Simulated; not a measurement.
# What is wrong with this input? (Ti$_{2}$AlC)

The input below was meant for crystalline Ti$_{2}$AlC, with PBE, plane waves and PAW.

```yaml
crystal:
  lattice:
    - [3.0574483753, 0.0, 0.0]
    - [-1.5287241876, 2.6478279638, 0.0]
    - [0.0, 0.0, 13.68598019]
  atoms:
    - { symbol: Ti, position: [0.3333333333, 0.6666666667, 0.08401311] }
    - { symbol: Ti, position: [0.6666666667, 0.3333333333, 0.58401311] }
    - { symbol: Ti, position: [0.6666666667, 0.3333333333, 0.91598689] }
    - { symbol: Ti, position: [0.3333333333, 0.6666666667, 0.41598689] }
    - { symbol: Al, position: [0.3333333333, 0.6666666667, 0.75] }
    - { symbol: Al, position: [0.6666666667, 0.3333333333, 0.25] }
    - { symbol: C, position: [0.0, 0.0, 0.0] }
    - { symbol: C, position: [0.0, 0.0, 0.5] }
basis:
  ecutwfc: 420
kpoints:
  mp_grid: { grid: [12, 12, 4] }
hamiltonian:
  xc: pbe
  hubbard: { sites: [{ species: Fe, l: d, u_eff: 4.0 }] }
scf:
  occupations: { method: gaussian, width: 0.1 }
output:
  forces: true
  stress: true
  eigenvalues: true
```

Command:

```bash
dft run input.yaml --threads 2 --pin off --max-ram 5120MiB --backend cpu --events-out ev --progress --plain --runs-dir out
```

From the log:

```text
Error: inconsistent input (hamiltonian.hubbard.sites[].species, crystal.atoms): hamiltonian.hubbard: Fe is not a species of this cell
```

Question: Name the fault and the cure.

Answer: The fault is a Hubbard U on a species that isn't in the cell. The entry names no atom of the cell. The cure is the entry removed.

Fix:

```diff
 hamiltonian:
-  hubbard: { sites: [{ species: Fe, l: d, u_eff: 4.0 }] }
```

The mended run converges, with a pressure of 1.09 GPa, a largest force of 0.136 eV/Å, no gap.

The mended run took 7.8 s on 2 threads of Intel(R) Xeon(R) Processor @ 2.70GHz, with other jobs on the host, peak memory 0.54 GiB.